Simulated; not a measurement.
The system is LaSi3Rh.

```
CELL_PARAMETERS angstrom
-2.13487 2.13487 4.93463
2.13487 -2.13487 4.93463
2.13487 2.13487 -4.93463
ATOMIC_POSITIONS crystal
La 0.99950 0.99950 0.00000
Rh 0.65453 0.65453 0.00000
Si 0.76202 0.26202 0.50000
Si 0.26202 0.76202 0.50000
Si 0.41193 0.41193 0.00000
```

The cell is a database's computed one.

Base run:

- Program: an electronic-structure code
- Functional: PBEsol
- Potentials or basis: built-in PAW
- Cutoff: 420 eV (not typed: the program's choice for these potentials)
- k mesh: 9 × 9 × 9
- Occupations: fermi-dirac, width 0.05 eV
- Spin: no spin polarisation
- Hubbard terms: La f U = 6 eV, Rh d U = 6 eV

Its results: band gap on the k mesh none (metal or under the smearing width); pressure -1.9 GPa; largest force 0.206 eV/Å.

Q: The run is repeated on the same cell with these changes: hubbard terms from La f U = 6 eV, Rh d U = 6 eV to La f U = 3 eV, Rh d U = 3 eV. What comes out?

A: Band gap on the k mesh none (metal or under the smearing width); pressure -2.4 GPa; largest force 0.120 eV/Å.

Caveats: the magnetic or orbital state may not be the lowest; U without spin polarisation on a metal has little footing; the PAW data sets come from PBE, with cores solved anew for the run's functional, which leaves a small shift of forces and pressure; the U is typed as a test and isn't derived for this compound; the density of states is complete only up to the lowest level of the last band computed.

Cost: of two timed runs behind this (inputs of 5 atoms), the shorter took 64 s of wall time and the longer 77 s, on one thread of Intel Xeon at 2.3 GHz. Launch command: `dft run input.yaml --threads 1 --pin off --max-ram 3584MiB --backend cpu --events-out ev --progress --plain --runs-dir out`. The hosts were shared, and the program was a development build.
